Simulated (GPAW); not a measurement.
# As (R-3m) in GPAW: settings compared, part 2 of 2

GPAW 26.7.0. The steps go on from the part before.

### Step 3. Relaxation of cell and atoms, PBEsol+D3

Input file run.py:

```python
from ase import Atoms
from ase.calculators.mixing import SumCalculator
from ase.filters import FrechetCellFilter
from ase.io import write
from ase.optimize import FIRE
from dftd3.ase import DFTD3
from gpaw import GPAW, PW, setup_paths

setup_paths.insert(0, '.')

atoms = Atoms(['As', 'As'],
              cell=[[1.8807968987, 1.0858785957, 3.5140619945],
                    [-1.8807968987, 1.0858785957, 3.5140619945],
                    [0.0, -2.1717571915, 3.5140619945]],
              scaled_positions=[[0.226, 0.226, 0.226],
                                [0.774, 0.774, 0.774]],
              pbc=True)

calc = GPAW(mode=PW(600),
            xc='PBEsol',
            kpts={'size': (6, 6, 6), 'gamma': True},
            occupations={'name': 'fermi-dirac', 'width': 0.05},
            nbands=13,
            convergence={'density': 1e-05, 'energy': 1e-05},
            maxiter=150,
            txt='gpaw.txt')
atoms.calc = SumCalculator([calc, DFTD3(method='pbesol', damping='d3zero')])
opt = FIRE(FrechetCellFilter(atoms), trajectory='relax.traj', logfile='-')
done = opt.run(fmax=0.02, steps=60)
calc.write('gs.gpw')
write('result.traj', atoms)
print('Converged:', done)
print('Cell:', atoms.cell.cellpar().round(4))
print('Volume:', round(atoms.get_volume(), 4))
print(atoms.get_scaled_positions().round(5))
```

Potentials or basis: PAW data sets generated in the run's folder for this functional, pw.

Command:

```sh
$ gpaw-setup -f PBEsol As
$ OMP_NUM_THREADS=1 python run.py
```

gpaw.txt:

```text
__  _  _
 | _ |_)|_||  |
 |__||  | ||/\| - 26.7.0

Input parameters:
  mode=PW(ecut=600.0),
  convergence={'density': 1e-05, 'energy': 1e-05},
  kpts=MonkhorstPack(size=(6, 6, 6), gamma=True),
  maxiter=150,
  nbands=13,
  occupations=Occupations(name='fermi-dirac', width=0.05),
  xc=XC(name='PBEsol')

Diagonalizing LCAO Hamiltonian
Converting LCAO to pw mode

       As

       As

Atoms  # Å, Bohr magnetons
|   | symbol |         x |         y |        z |    initial magnetic moments |
|---|--------|-----------|-----------|----------|-----------------------------|
| 0 |     As | -0.000000 | -0.000000 | 2.382534 | ( 0.0000,  0.0000,  0.0000) |
| 1 |     As |  0.000000 | -0.000000 | 8.159652 | ( 0.0000,  0.0000,  0.0000) |
[... 1425 lines left out ...]
       As

       As

Atoms  # Å, Bohr magnetons
|   | symbol |        x |         y |        z |    initial magnetic moments |
|---|--------|----------|-----------|----------|-----------------------------|
| 0 |     As | 0.000000 | -0.000000 | 2.330125 | ( 0.0000,  0.0000,  0.0000) |
| 1 |     As | 0.000000 | -0.000000 | 7.796639 | ( 0.0000,  0.0000,  0.0000) |

Unit cell  # Å
| periodic |         x |         y |        z |  lengths |    angles |
|----------|-----------|-----------|----------|----------|-----------|
|      yes |  1.875422 |  1.082775 | 3.375588 | 4.010512 | 55.760686 |
|      yes | -1.875422 |  1.082775 | 3.375588 | 4.010512 | 55.760686 |
|      yes |  0.000000 | -2.165551 | 3.375588 | 4.010512 | 55.760686 |

Number of symmetries: 12
Symmetry operations  # r_c * U_cc + t_c -> r_c
|    | kind |            matrix            |
|----|------|------------------------------|
|  0 |  E   |  1, 0, 0,  0, 1, 0,  0, 0, 1 |
|  1 |  σ   |  1, 0, 0,  0, 0, 1,  0, 1, 0 |
|  2 |  σ   |  0, 1, 0,  1, 0, 0,  0, 0, 1 |
|  3 |  C3  |  0, 1, 0,  0, 0, 1,  1, 0, 0 |
|  4 |  C3  |  0, 0, 1,  1, 0, 0,  0, 1, 0 |
|  5 |  σ   |  0, 0, 1,  0, 1, 0,  1, 0, 0 |
|  6 |  C2  |  0, 0,-1,  0,-1, 0, -1, 0, 0 |
|  7 |  S6  |  0, 0,-1, -1, 0, 0,  0,-1, 0 |
[... 176 lines left out ...]
       As

       As

Atoms  # Å, Bohr magnetons
|   | symbol |        x |         y |        z |    initial magnetic moments |
|---|--------|----------|-----------|----------|-----------------------------|
| 0 |     As | 0.000000 | -0.000000 | 2.310318 | ( 0.0000,  0.0000,  0.0000) |
| 1 |     As | 0.000000 | -0.000000 | 7.712841 | ( 0.0000,  0.0000,  0.0000) |

Unit cell  # Å
| periodic |         x |         y |        z |  lengths |    angles |
|----------|-----------|-----------|----------|----------|-----------|
|      yes |  1.877696 |  1.084088 | 3.341053 | 3.982916 | 56.255286 |
|      yes | -1.877696 |  1.084088 | 3.341053 | 3.982916 | 56.255286 |
|      yes |  0.000000 | -2.168176 | 3.341053 | 3.982916 | 56.255286 |

Number of symmetries: 12
Symmetry operations  # r_c * U_cc + t_c -> r_c
|    | kind |            matrix            |
|----|------|------------------------------|
|  0 |  E   |  1, 0, 0,  0, 1, 0,  0, 0, 1 |
|  1 |  σ   |  1, 0, 0,  0, 0, 1,  0, 1, 0 |
|  2 |  σ   |  0, 1, 0,  1, 0, 0,  0, 0, 1 |
|  3 |  C3  |  0, 1, 0,  0, 0, 1,  1, 0, 0 |
|  4 |  C3  |  0, 0, 1,  1, 0, 0,  0, 1, 0 |
|  5 |  σ   |  0, 0, 1,  0, 1, 0,  1, 0, 0 |
|  6 |  C2  |  0, 0,-1,  0,-1, 0, -1, 0, 0 |
|  7 |  S6  |  0, 0,-1, -1, 0, 0,  0,-1, 0 |
[... 310 lines left out ...]
convergence criteria:
- Maximum integral of absolute [dens]ity change: 1e-05 electrons / valence electron
- Maximum [total energy] change in last 3 cyles: 1e-05 eV / valence electron
- Maximum integral of absolute [eigenst]ate change: 4e-08 eV^2 / valence electron
maximum number of iterations: 150

SCF iterations
|iter     | |      energy | eigst |  dens |
|---------|-|-------------|-------|-------|
|iter:   1| |  -10.233115 | -5.43 |       |
|iter:   2| |  -10.233114 | -8.06c| -3.41 |
|iter:   3| |  -10.233106c| -7.02 | -3.44 |
|iter:   4| |  -10.233106c| -7.56c| -4.25 |
|iter:   5| |  -10.233106c| -8.23c| -4.77 |
|iter:   6| |  -10.233106c| -8.80c| -5.35c|

Converged in 6 steps
Energy contributions relative to reference atoms: (reference = -122918.886158)

Energy contributions:
  Kinetic:          19.270209
  Coulomb:         -18.363312
  Zero:             -0.024252
  External:          0.000000
  Xc:              -11.114484
  Entropy:          -0.002533
  Spinorbit:         0.000000
  ----------------------------
  Free energy:     -10.234372
  Extrapolated:    -10.233106
[... 173 lines left out ...]
convergence criteria:
- Maximum integral of absolute [dens]ity change: 1e-05 electrons / valence electron
- Maximum [total energy] change in last 3 cyles: 1e-05 eV / valence electron
- Maximum integral of absolute [eigenst]ate change: 4e-08 eV^2 / valence electron
maximum number of iterations: 150

SCF iterations
|iter     | |      energy | eigst |  dens |
|---------|-|-------------|-------|-------|
|iter:   1| |  -10.233546 | -4.81 |       |
|iter:   2| |  -10.233542 | -7.46c| -3.11 |
|iter:   3| |  -10.233517c| -6.43 | -3.14 |
|iter:   4| |  -10.233516c| -7.76c| -3.95 |
|iter:   5| |  -10.233516c| -8.13c| -4.48 |
|iter:   6| |  -10.233516c| -8.69c| -5.02c|

Converged in 6 steps
Energy contributions relative to reference atoms: (reference = -122918.886158)

Energy contributions:
  Kinetic:          19.188656
  Coulomb:         -18.298505
  Zero:             -0.024096
  External:          0.000000
  Xc:              -11.098317
  Entropy:          -0.002507
  Spinorbit:         0.000000
  ----------------------------
  Free energy:     -10.234770
  Extrapolated:    -10.233516
[... 1601 lines left out ...]
convergence criteria:
- Maximum integral of absolute [dens]ity change: 1e-05 electrons / valence electron
- Maximum [total energy] change in last 3 cyles: 1e-05 eV / valence electron
- Maximum integral of absolute [eigenst]ate change: 4e-08 eV^2 / valence electron
maximum number of iterations: 150

SCF iterations
|iter     | |      energy | eigst |  dens |
|---------|-|-------------|-------|-------|
|iter:   1| |  -10.238160 | -7.57c|       |
|iter:   2| |  -10.238160 | -8.94c| -4.42 |
|iter:   3| |  -10.238160c| -7.87c| -4.46 |
|iter:   4| |  -10.238160c| -8.89c| -5.26c|

Converged in 4 steps
Energy contributions relative to reference atoms: (reference = -122918.886158)

Energy contributions:
  Kinetic:          18.184915
  Coulomb:         -17.511037
  Zero:             -0.022624
  External:          0.000000
  Xc:              -10.888368
  Entropy:          -0.002091
  Spinorbit:         0.000000
  ----------------------------
  Free energy:     -10.239205
  Extrapolated:    -10.238160
[... 173 lines left out ...]
convergence criteria:
- Maximum integral of absolute [dens]ity change: 1e-05 electrons / valence electron
- Maximum [total energy] change in last 3 cyles: 1e-05 eV / valence electron
- Maximum integral of absolute [eigenst]ate change: 4e-08 eV^2 / valence electron
maximum number of iterations: 150

SCF iterations
|iter     | |      energy | eigst |  dens |
|---------|-|-------------|-------|-------|
|iter:   1| |  -10.238143 | -6.98 |       |
|iter:   2| |  -10.238143 | -8.32c| -4.12 |
|iter:   3| |  -10.238142c| -8.51c| -4.16 |
|iter:   4| |  -10.238142c| -8.85c| -4.98 |
|iter:   5| |  -10.238142c| -9.45c| -5.45c|

Converged in 5 steps
Energy contributions relative to reference atoms: (reference = -122918.886158)

Energy contributions:
  Kinetic:          18.195835
  Coulomb:         -17.519795
  Zero:             -0.022987
  External:          0.000000
  Xc:              -10.890150
  Entropy:          -0.002091
  Spinorbit:         0.000000
  ----------------------------
  Free energy:     -10.239188
  Extrapolated:    -10.238142
[... 173 lines left out ...]
convergence criteria:
- Maximum integral of absolute [dens]ity change: 1e-05 electrons / valence electron
- Maximum [total energy] change in last 3 cyles: 1e-05 eV / valence electron
- Maximum integral of absolute [eigenst]ate change: 4e-08 eV^2 / valence electron
maximum number of iterations: 150

SCF iterations
|iter     | |      energy | eigst |  dens |
|---------|-|-------------|-------|-------|
|iter:   1| |  -10.238118 | -6.64 |       |
|iter:   2| |  -10.238118 | -7.99c| -3.96 |
|iter:   3| |  -10.238117c| -8.18c| -3.99 |
|iter:   4| |  -10.238117c| -8.53c| -4.82 |
|iter:   5| |  -10.238117c| -9.14c| -5.30c|

Converged in 5 steps
Energy contributions relative to reference atoms: (reference = -122918.886158)

Energy contributions:
  Kinetic:          18.210329
  Coulomb:         -17.531753
  Zero:             -0.022932
  External:          0.000000
  Xc:              -10.892716
  Entropy:          -0.002092
  Spinorbit:         0.000000
  ----------------------------
  Free energy:     -10.239163
  Extrapolated:    -10.238117
[... 31 lines left out ...]
Forces  # eV/Ang
|        x |        y |        z |
|----------|----------|----------|
| -0.00000 | -0.00000 |  0.00079 |  # As   0
|  0.00000 |  0.00000 | -0.00079 |  # As   1

# Writing to gs.gpw (mode='')
```

Results:

* Free energy: -10.6402 eV
* Relaxed volume: 20.66 Å³/atom
* Relaxed cell: a = 3.994 Å, b = 3.994 Å, c = 3.994 Å, α = 56.43°, β = 56.43°, γ = 56.43°
* Space group after relaxing (to 0.05 Å): R-3m (No. 166)
* Energy gained by relaxing: 12.9 meV/atom
* Ionic steps: 21
* Pressure after relaxing: -0.1 GPa
* Largest force after relaxing: 0.014 eV/Å
* Band gap on the k mesh: none (metal or under the smearing width)
* Dispersion energy per atom: -0.201 eV

Forces on the atoms (eV/Å):
```
As   0.000  0.000 -0.014
As   0.000  0.000  0.014
```

The path:
```csv
step,energy change (eV),largest force (eV/Å),pressure (GPa),volume (Å³)
1,0.0000,0.3011,-0.79,43.06
2,-0.0024,0.2593,-0.84,42.99
3,-0.0065,0.1861,-0.89,42.85
4,-0.0110,0.1000,-0.90,42.63
5,-0.0154,0.0254,-0.79,42.32
6,-0.0192,0.0188,-0.55,41.94
7,-0.0221,0.0333,-0.16,41.53
8,-0.0238,0.0320,0.31,41.13
9,-0.0241,0.0333,0.71,40.81
10,-0.0242,0.0347,0.68,40.82
11,-0.0244,0.0370,0.61,40.86
12,-0.0246,0.0400,0.53,40.90
13,-0.0249,0.0428,0.42,40.96
14,-0.0252,0.0447,0.30,41.03
15,-0.0254,0.0444,0.17,41.11
16,-0.0256,0.0409,0.05,41.18
17,-0.0257,0.0322,-0.07,41.26
18,-0.0258,0.0167,-0.15,41.33
19,-0.0258,0.0163,-0.15,41.33
20,-0.0258,0.0154,-0.14,41.33
21,-0.0258,0.0140,-0.13,41.32
```

Final structure:
```yaml
crystal:
  lattice:
    - [1.88808, 1.09009, 3.34628]
    - [-1.88808, 1.09009, 3.34628]
    - [0.00000, -2.18017, 3.34628]
  atoms:
    - { symbol: As, position: [0.22990, 0.22990, 0.22990] }
    - { symbol: As, position: [0.77010, 0.77010, 0.77010] }
```

Caveat: the real-space grid changes only in steps as the cell moves; pairwise dispersion overbinds metals, which lowers pressure and volume.
